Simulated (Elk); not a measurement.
# KF and the effect of the functional

The structure is cubic, space group Fm-3m (No. 225). The conventional cell has a = 5.344 Å, b = 5.344 Å, c = 5.344 Å, α = 90.00°, β = 90.00°, γ = 90.00°. K (site symmetry m-3m) is surrounded by 6 F at 2.67 Å. Around F (site symmetry m-3m) lie 6 K at 2.67 Å.

Kept alike: task band structure; k mesh 9 × 9 × 9; occupations fermi-dirac, width 0.05 eV; no spin polarisation. Program: Elk, all-electron APW+lo. The mesh is that of the run's cell of 2 atoms. No spin-orbit coupling.

| run | band gap (eV) |
| --- | --- |
| A | 6.049 |
| B | 10.212 |
| C | 6.183 |
| D | 5.798 |

Gaps are the smaller of the mesh's and the band path's.

Task: The runs differ in the functional alone: LDA; PBE; PBEsol; TB-mBJ. Which run is which?

Result: Run A is PBEsol; run B is TB-mBJ; run C is PBE; run D is LDA. The band gap runs from 5.798 (LDA) to 10.212 eV (TB-mBJ). From PBE: LDA -0.385; PBEsol -0.134; TB-mBJ +4.029.

Time and hardware: 4 timed runs behind this (inputs of 2 atoms) needed 12 to 50 s of wall time each, on 2 threads of Intel Xeon Platinum 8259CL (Skylake/Cascade Lake). The hosts were shared, so the times are rough.
